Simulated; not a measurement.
# Ag2H12SN4O4 — ²H nuclear quadrupole resonance

Cell: a computed structure from the Materials Project (it need not be an observed phase), atoms as given.

Space group P-42_1c (No. 114); a = 8.5828, c = 6.4505 Å.

| site | Wyckoff | site symmetry | x | y | z |
| --- | --- | --- | --- | --- | --- |
| Ag | 4d | 2.. | 0.5000 | 0.0000 | 0.9851 |
| H5 | 8e | 1 | 0.5848 | 0.7021 | 0.8802 |
| H13 | 8e | 1 | 0.7186 | 0.7876 | 0.0292 |
| H21 | 8e | 1 | 0.5557 | 0.7166 | 0.1365 |
| S | 2a | -4.. | 0.5000 | 0.5000 | 0.5000 |
| N | 8e | 1 | 0.6005 | 0.7723 | 0.0080 |
| O | 8e | 1 | 0.6272 | 0.5651 | 0.6334 |

One atom of each set is listed.

Method: Kohn–Sham DFT, r2SCAN, plane waves and PAW, scalar-relativistic, 500 eV cutoff, Γ-centred 3×3×4 k-points, Fermi–Dirac smearing 0.02 eV.

²H: I = 1, Q = 2.858 mb (year-2017 value). Static lattice, zero field.

Q: Predict the zero-field ²H lines of each site.

A: For I = 1 the lines are ν± = (3/4)|C_Q|(1 ± η/3) and ν₀ = |C_Q|η/2.

```tsv
site	atoms	V_zz (10²¹ V/m²)	C_Q (MHz)	η	line frequencies (MHz)
H5	8	3.01	0.208	0.08	0.00862, 0.152, 0.160
H13	8	3.04	0.210	0.09	0.00959, 0.153, 0.162
H21	8	2.92	0.202	0.09	0.00907, 0.147, 0.156
```

At H5, H13 and H21 V_zz points along its bond to N (within 2°) in each case.

The largest force is 0.5 eV/Å, so the atoms aren't at the calculated equilibrium and relaxing them would move these values. The lattice is static: at room temperature NH₃ may turn and average the couplings of its hydrogen.

Cost: the run behind this (46 atoms in its input) took 2 min on one thread of Intel Xeon Platinum 8488C (Sapphire Rapids). Launch command: `dft run input.yaml --threads 1 --pin off --max-ram 2560MiB --backend cpu --events-out ev --progress --plain --runs-dir out`. The host was shared, and the program was a development build.
